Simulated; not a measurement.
This script for the DFT code, driven from Python starts 4 runs on HfPd, space group Pm-3m. What input does the engine get in each?

`kconv_hfpd.py`
```python
"""k-point test for HfPd."""

import dft as az
import matplotlib.pyplot as plt

CUTOFF_EV = 420
FILLING = "fermi_dirac"
TOLERANCE = 1e-07
XC = "lda"


def main() -> None:
    hfpd = (
        az.Lattice.of((3.305584, 0.0, 0.0), (0.0, 3.305584, 0.0), (0.0, 0.0, 3.305584))
        .atom("Hf", (0.0, 0.0, 0.0))
        .atom("Pd", (0.5, 0.5, 0.5))
    )

    calculation = hfpd.calculation()
    calculation = calculation.basis(CUTOFF_EV)
    calculation = calculation.occupations(FILLING, width=100 * az.meV)
    calculation = calculation.scf(tolerance=TOLERANCE)
    calculation = calculation.functional(XC)
    calculation = calculation.stress()

    rows = []
    for value in [1.0, 0.6, 0.4, 0.3]:
        summary = calculation.kpoints(spacing=value).run(threads=1).report
        rows.append((value, summary["free_energy_ev"] / len(summary["lattice"]["sites"]), summary["n_iterations"], sum(summary["stress_gpa"][i][i] for i in range(3)) / 3, summary["n_kpoints"]))

    print("spacing (1/A)   F/atom (eV)    iterations       P (GPa)      k-points")
    for row in rows:
        print(f"{str(row[0]):>12s}  {row[1]:12.5f}  {row[2]:12d}  {row[3]:12.3f}  {row[4]:12d}")

    # differences from the last row
    for row in rows[:-1]:
        shift = 1000 * (row[1] - rows[-1][1])
        print(f"{row[0]}: {shift:+.2f} meV/atom" + ("  (within 5 meV)" if abs(shift) < 5 else ""))
    plt.figure(figsize=(4.5, 3))
    plt.plot([str(row[0]) for row in rows], [1000 * (row[1] - rows[-1][1]) for row in rows], "o-")
    plt.xlabel("spacing (1/A)")
    plt.ylabel("F - F(last) (meV/atom)")
    plt.tight_layout()
    plt.savefig("kconv.png", dpi=100)


if __name__ == "__main__":
    main()
```

Run 1:
```yaml
crystal:
  lattice:
    - [3.305584, 0.0, 0.0]
    - [0.0, 3.305584, 0.0]
    - [0.0, 0.0, 3.305584]
  atoms:
    - { symbol: Hf, position: [0.0, 0.0, 0.0] }
    - { symbol: Pd, position: [0.5, 0.5, 0.5] }
basis:
  ecutwfc: 420.0
kpoints:
  mp_grid:
    kspacing: 1.0
hamiltonian:
  xc: lda
scf:
  convergence:
    dr2_threshold: 1.0e-07
  occupations:
    method: fermi_dirac
    width: 0.1
output:
  stress: true
```

Run 2, against run 1:
```diff
-    kspacing: 1.0
+    kspacing: 0.6
```

Run 3, against run 1:
```diff
-    kspacing: 1.0
+    kspacing: 0.4
```

Run 4, against run 1:
```diff
-    kspacing: 1.0
+    kspacing: 0.3
```

Running `python kconv_hfpd.py` prints:
```text
DeckWarning: output.stress: scf.convergence.dr2_threshold = 1e-7 eV (the SCF's general default) is looser than the 2e-10 eV advised for a printed stress (1e-10 eV for each atom of the cell: 2). What [...]
spacing (1/A)   F/atom (eV)    iterations       P (GPa)      k-points
         1.0  -11161.24927             7       -10.270             4
         0.6  -11161.39305             7        -8.528            10
         0.4  -11161.32317             7        -6.431            10
         0.3  -11161.34411             7        -7.839            20
1.0: +94.84 meV/atom
0.6: -48.95 meV/atom
0.4: +20.94 meV/atom
```
(Warnings from the package without file and line, shortened.)

Reading the output:
- Spin is left out of this run.
- Pressure is positive in compression.
- Spin-orbit coupling, which matters for elements this heavy, is left out.
- At these settings the cell as given stands under about -8 GPa, so it isn't at this functional's equilibrium volume.
- This cell is a computed structure, which may not be the phase found in nature.
- Shifts are counted from the finest mesh, which is itself no proven limit.
- Run time: 4.5 s on 1 thread of Arm Neoverse V1, with other jobs on the host, peak memory 0.41 GiB.
